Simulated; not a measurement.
Crystal: MoS2.

```
CELL_PARAMETERS angstrom
3.16900 0.00000 0.00000
-1.58450 2.74443 0.00000
0.00000 0.00000 12.32400
ATOMIC_POSITIONS crystal
Mo 0.66667 0.33333 0.75000
Mo 0.33333 0.66667 0.25000
S 0.66667 0.33333 0.37700
S 0.33333 0.66667 0.87700
S 0.66667 0.33333 0.12300
S 0.33333 0.66667 0.62300
```

Base run:

* Program: an electronic-structure code
* Functional: PBE
* Potentials or basis: all-electron LAPW, scalar-relativistic
* Cutoff: 241 eV
* Density cutoff: 963 eV
* Basis error allowed: 0.002 eV/atom
* k mesh: 10 × 10 × 3
* Occupations: fermi-dirac, width 0.05 eV
* Spin: no spin polarisation

Its results: band gap on the k mesh 0.93 eV, indirect (least direct gap 1.87 eV); pressure 2.0 GPa; largest force 0.064 eV/Å.

Task: After a change of settings the same cell gave: band gap on the k mesh 0.85 eV, indirect (least direct gap 1.86 eV); pressure -5.6 GPa; largest force 0.477 eV/Å. Which change was it?
A. functional from PBE to PBEsol
B. functional from PBE to PBEsol; basis error allowed from 0.002 eV/atom to 0.001 eV/atom
C. functional from PBE to LDA
D. functional from PBE to r2SCAN

Result: C.

LDA binds more tightly than PBE, so the same cell stands under less pressure.

Caveats: this functional lacks dispersion, which binds the layers, so the pressure and a relaxed spacing across them are unreliable (some runs).

Not every run made on this cell is shown here.

Wall time of the runs with 6 atoms in the input: PBEsol single point, 15 s; PBE band structure, 18 s; PBEsol band structure, 22 s; LDA band structure, 22 s; r2SCAN band structure, 24 s. They ran on 4 threads of Intel Xeon Platinum 8259CL (Skylake/Cascade Lake). The times give a sense of scale, and aren't a controlled comparison. The hosts were shared with other jobs. The program was a development build.
